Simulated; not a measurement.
**ScF₃: field gradients at two levels of theory**

Cell: a measured structure from the Crystallography Open Database (COD), ions relaxed with PBE at fixed cell.

Space group P6_3/mmc (No. 194); a = 7.8163, c = 8.0229 Å, γ = 120.00°.

```
site  Wyckoff  site symmetry       x       y       z
  Sc       6g          .2/m.  0.5000  0.0000  0.0000
  F7       6h            mm2  0.5075  0.4925  0.2500
 F13      12k            .m.  0.4245  0.2123  0.9915
```

One atom of each set is listed.

First run. The numbers come from a DFT calculation (PBE, plane waves and PAW, scalar-relativistic, 420 eV cutoff, Γ-centred 3×3×3 k-points, Fermi–Dirac smearing 0.02 eV).

```tsv
site	V_zz (10²¹ V/m²)	η
Sc	0.51	0.23
F7	5.93	0.06
F13	5.52	0.15
```

Second run. The same atoms and settings, except that the functional is r2SCAN and the cutoff is 500 eV.

Task: Given the first result, estimate the second.

Result: 

```tsv
site	V_zz	η	change of V_zz
Sc	0.49	0.32	-0.02
F7	5.68	0.08	-0.25
F13	5.32	0.14	-0.20
```

The largest change of V_zz is on F7, from 5.93 to 5.68. In per cent, |V_zz| changes by -4 on Sc, -4 on F (all sites that start above 0.5).

Time and hardware: of two timed runs behind this (inputs of 24 atoms), the shorter took 52 s of wall time and the longer 1.8 min, on one thread of Arm Neoverse V2. Launch command: `dft run input.yaml --threads 1 --pin off --max-ram 3072MiB --backend cpu --events-out ev --progress --plain --runs-dir out`. The hosts were shared with other jobs. The program was a development build.
